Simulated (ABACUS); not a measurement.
ZnS:

```
Zn S
1.0
     0.00000    2.70200    2.70200
     2.70200    0.00000    2.70200
     2.70200    2.70200    0.00000
Zn S
1 1
Direct
  0.75000 0.75000 0.75000
  0.00000 0.00000 0.00000
```

Base run:

* Program: ABACUS 3.10.1
* Functional: PBEsol
* Potentials or basis: PseudoDojo NC SR 0.4 PBEsol stringent
* Cutoff: 1143 eV
* Density cutoff: 4572 eV
* Basis: plane waves
* k mesh: 7 × 7 × 7
* Occupations: fermi-dirac, width 0.05 eV
* Spin: no spin polarisation

Its results: band gap on the k mesh 1.98 eV, direct.

Question: The run is repeated on the same cell with these changes: functional from PBEsol to LDA-PW92; potentials or basis from PseudoDojo NC SR 0.4 PBEsol stringent to GBRV ultrasoft 1.5 LDA; cutoff from 1143 eV to 544 eV; density cutoff from 4572 eV to 4354 eV. What comes out?

Answer: Band gap on the k mesh 1.85 eV, direct.

Wall-clock times with 2 atoms in the input: PBEsol band structure, 5.4 s; LDA-PW92 band structure, 9.7 s. They ran on 4 MPI ranks of AMD EPYC 9R45 (Zen 5). This isn't a like-for-like benchmark. The hosts were shared, so the times are rough.
